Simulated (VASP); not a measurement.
# CsBr (Pm-3m) in VASP: single point with LDA

Aim: the single point of CsBr with LDA.

Program: VASP 6.6.1. These are calculated values, not measurements. Logs are shortened: lines on timing, memory, paths and dates and some standing lists are left out, and cuts for length are marked.

### 1 The crystal as given

The structure is cubic, space group Pm-3m (No. 221). Conventional cell: a = 4.139 Å, b = 4.139 Å, c = 4.139 Å, α = 90.00°, β = 90.00°, γ = 90.00°. Cs (site symmetry m-3m) is surrounded by 8 Br at 3.58 Å. Br (site symmetry m-3m) is surrounded by 8 Cs at 3.58 Å.

### 2 Single point, LDA

Contents of INCAR:

```
SYSTEM = CsBr
ALGO = Normal
EDIFF = 1E-6
ENCUT = 520
ISIF = 2
ISMEAR = 0
LASPH = .TRUE.
LCHARG = .FALSE.
LREAL = .FALSE.
LWAVE = .FALSE.
NBANDS = 15
NELM = 80
PREC = Accurate
SIGMA = 0.02
```

Contents of KPOINTS:

```
k-points
0
G
  6 6 6
  0 0 0
```

Contents of POSCAR:

```
CsBr
1.0
    4.1390197699      0.0000000000      0.0000000000
    0.0000000000      4.1390197699      0.0000000000
    0.0000000000      0.0000000000      4.1390197699
Cs Br
1 1
Direct
    0.0000000000      0.0000000000      0.0000000000
    0.5000000000      0.5000000000      0.5000000000
```

Potentials or basis: VASP PAW LDA potentials, release 64 (Cs_sv, Br).

The run is started by

```sh
$ cat potpaw_LDA.64/Cs_sv/POTCAR potpaw_LDA.64/Br/POTCAR > POTCAR
$ mpirun -np 1 vasp_std > vasp.out
```

OUTCAR:

```text
SYSTEM = CsBr
   EDIFF = 1E-6
   ENCUT = 520
   ISIF = 2
   ISMEAR = 0
   LASPH = .TRUE.
   LREAL = .FALSE.
   NELM = 80
   PREC = Accurate

 ion  position               nearest neighbor table
   1  0.000  0.000  0.000-
   2  0.500  0.500  0.500-

  LATTYP: Found a simple cubic cell.
 ALAT       =     4.1390197699

  Lattice vectors:

 A1 = (   4.1390197699,   0.0000000000,   0.0000000000)
 A2 = (   0.0000000000,   4.1390197699,   0.0000000000)
 A3 = (   0.0000000000,   0.0000000000,   4.1390197699)

Analysis of symmetry for initial positions (statically):
=====================================================================
 Subroutine PRICEL returns:
 Original cell was already a primitive cell.

 Routine SETGRP: Setting up the symmetry group for a
 simple cubic supercell.

 Subroutine GETGRP returns: Found 48 space group operations
 (whereof 48 operations were pure point group operations)
 out of a pool of 48 trial point group operations.

The static configuration has the point symmetry O_h .

Analysis of symmetry for dynamics (positions and initial velocities):
=====================================================================
 Subroutine PRICEL returns:
 Original cell was already a primitive cell.

 Routine SETGRP: Setting up the symmetry group for a
 simple cubic supercell.

 Subroutine GETGRP returns: Found 48 space group operations
 (whereof 48 operations were pure point group operations)
 out of a pool of 48 trial point group operations.

The dynamic configuration has the point symmetry O_h .

 Subroutine INISYM returns: Found 48 space group operations
 (whereof 48 operations are pure point group operations),
 and found     1 'primitive' translations

----------------------------------------------------------------------------------------

                                     Primitive cell

  volume of cell :      70.9076

  direct lattice vectors                    reciprocal lattice vectors
     4.139019770  0.000000000  0.000000000     0.241603098  0.000000000  0.000000000
     0.000000000  4.139019770  0.000000000     0.000000000  0.241603098  0.000000000
     0.000000000  0.000000000  4.139019770     0.000000000  0.000000000  0.241603098

  length of vectors
     4.139019770  4.139019770  4.139019770     0.241603098  0.241603098  0.241603098
[... 83 lines left out ...]
   ISYM   =      2    0-nonsym 1-usesym 2-fastsym
   POTIM  = 0.5000    time-step for ionic-motion
   TEBEG  =    0.0;   TEEND  =   0.0 temperature during run
   PSTRESS=    0.0 pullay stress
   NELECT =      16.0000    total number of electrons
   NUPDOWN=      -1.0000    fix difference up-down
   EMIN   =  10.00;   EMAX   =-10.00  energy-range for DOS
   EFERMI =   0.00;   METHOD = LEGACY
   ISMEAR =     0;   SIGMA  =   0.02  broadening in eV -4-tet -1-fermi 0-gaus
   EFERMI_NEDOS =   21; number of points for ismear=-14 and -15
   IALGO  =     38    algorithm
   IMIX   =      4    mixing-type and parameters
     AMIX     =   0.40;   BMIX     =  1.00
     AMIX_MAG =   1.60;   BMIX_MAG =  1.00
  volume/ion in A,a.u.               =      35.45       239.25
  Fermi-wavevector in a.u.,A,eV,Ry     =   0.996668  1.883430 13.515317  0.993348
  Thomas-Fermi vector in A             =   2.128772
   LORBIT       =      0    0 simple, 1 ext, 2 COOP (PROOUT), +10 PAW based schemes
   GGA     = CA    functional components
   LHFCALC =     F    Hartree Fock is set to
   AEXX    =    0.0000 exact exchange contribution
   IVDW    =     0    specifies the selected vdW correction
   LEPSILON=     F    determine dielectric tensor
   LRPA    =     F    only Hartree local field effects (RPA)
 non-spin polarized calculation
 Gauss-broadening in eV      SIGMA  =   0.02
  energy-cutoff  :      520.00
  volume of cell :       70.91
 maximum number of plane-waves:      1935
 NGX is ok and might be reduce to    32
   NGX = 15   NGY = 15   NGZ = 15

 number of electron      16.0000002 magnetization

 Free energy of the ion-electron system (eV)
  ---------------------------------------------------
  ext. energy  EPLUGINS =         0.00000000
  ---------------------------------------------------
  free energy    TOTEN  =        -6.79315531 eV

  energy without entropy =       -6.79315531  energy(sigma->0) =       -6.79315531

 E-fermi :   0.3385     XC(G=0):  -8.8592

 val. band max:        0.2148642148   @ k =   0.0000   0.0000   0.0000
 cond. band min:       4.7130187681   @ k =   0.0000   0.0000   0.0000
 fundamental gap:      4.4981545532
 Fermi energy:         0.3385360364

 k-point     1 :       0.0000    0.0000    0.0000
  band No.  band energies     occupation
      1     -19.4330      2.00000
      2     -12.3529      2.00000
      3      -5.9703      2.00000
      4      -5.9703      2.00000
      5      -5.9703      2.00000
      6       0.2149      2.00000
      7       0.2149      2.00000
      8       0.2149      2.00000
      9       4.7130      0.00000
     10       4.7130      0.00000
     11       4.7761      0.00000
     12       9.5462      0.00000
     13       9.5462      0.00000
     14       9.5462      0.00000
[... 329 lines left out ...]
      2     -12.1201      2.00000
      3      -6.5146      2.00000
      4      -6.5146      2.00000
      5      -6.5146      2.00000
      6      -1.3349      2.00000
      7      -1.3349      2.00000
      8      -1.3349      2.00000
      9       8.8851      0.00000
     10       8.8851      0.00000
     11       8.8851      0.00000
     12       9.6605      0.00000
     13       9.6605      0.00000
     14       9.6605      0.00000
     15      12.2525      0.00000

------------------------ aborting loop because EDIFF is reached ----------------------------------------

  FORCE on cell =-STRESS in cart. coord.  units (eV):
  Direction    XX          YY          ZZ          XY          YZ          ZX
  --------------------------------------------------------------------------------------
  -------------------------------------------------------------------------------------
  Total        0.0549363      0.0549363      0.0549363     -0.0000000      0.0000000      0.0000000
  in kB        1.2413019      1.2413019      1.2413019     -0.0000000      0.0000000      0.0000000
  external PRESSURE =       1.2413019 kB  Pullay stress =       0.0000000 kB

 VOLUME and BASIS-vectors are now :
 -----------------------------------------------------------------------------
  energy-cutoff  :      520.00
  volume of cell :       70.91
      direct lattice vectors                 reciprocal lattice vectors
     4.139019770  0.000000000  0.000000000     0.241603098  0.000000000  0.000000000
     0.000000000  4.139019770  0.000000000     0.000000000  0.241603098  0.000000000
     0.000000000  0.000000000  4.139019770     0.000000000  0.000000000  0.241603098

 POSITION                                       TOTAL-FORCE (eV/Angst)
 -----------------------------------------------------------------------------------
      0.00000      0.00000      0.00000         0.000000      0.000000      0.000000
      2.06951      2.06951      2.06951         0.000000      0.000000      0.000000
 -----------------------------------------------------------------------------------
    total drift:                                0.000000      0.000000     -0.000000

  FREE ENERGIE OF THE ION-ELECTRON SYSTEM (eV)
  ---------------------------------------------------
  free  energy   TOTEN  =        -6.7931553104 eV

  energy  without entropy=       -6.7931553104  energy(sigma->0) =       -6.79315531
```

OSZICAR:

```text
N       E                     dE             d eps       ncg     rms          rms(c)
DAV:   1     0.858775048519E+02    0.85878E+02   -0.66245E+03   600   0.914E+02
DAV:   2    -0.788675075290E+00   -0.86666E+02   -0.79032E+02   881   0.154E+02
DAV:   3    -0.698303662878E+01   -0.61944E+01   -0.61721E+01   789   0.451E+01
DAV:   4    -0.703198119161E+01   -0.48945E-01   -0.48941E-01   677   0.485E+00
DAV:   5    -0.703224863543E+01   -0.26744E-03   -0.26744E-03   803   0.370E-01    0.179E+00
DAV:   6    -0.683232103561E+01    0.19993E+00   -0.17118E-01   726   0.239E+00    0.104E+00
DAV:   7    -0.679586845303E+01    0.36453E-01   -0.87109E-02   733   0.159E+00    0.523E-01
DAV:   8    -0.679344619019E+01    0.24223E-02   -0.91924E-03   726   0.510E-01    0.799E-02
DAV:   9    -0.679314336912E+01    0.30282E-03   -0.55734E-04   733   0.150E-01    0.554E-02
DAV:  10    -0.679315625770E+01   -0.12889E-04   -0.83795E-05   670   0.525E-02    0.149E-02
DAV:  11    -0.679315637411E+01   -0.11641E-06   -0.18020E-05   733   0.232E-02    0.490E-03
DAV:  12    -0.679315529145E+01    0.10827E-05   -0.25402E-06   688   0.983E-03    0.123E-03
DAV:  13    -0.679315531042E+01   -0.18978E-07   -0.28223E-07   370   0.296E-03
   1 F= -.67931553E+01 E0= -.67931553E+01  d E =-.388233E-20
```

Wall time 10 s (1 thread of Intel Xeon Platinum 8559C (Emerald Rapids), shared host); peak memory 0.16 GiB.

Results:

```
Free energy            : -6.7932 eV
Pressure               : 0.1 GPa
Band gap on the k mesh : 4.50 eV, direct
```

Caveat: spin-orbit coupling is left out, which moves the levels of the heavy elements. A k mesh can miss the band edges.
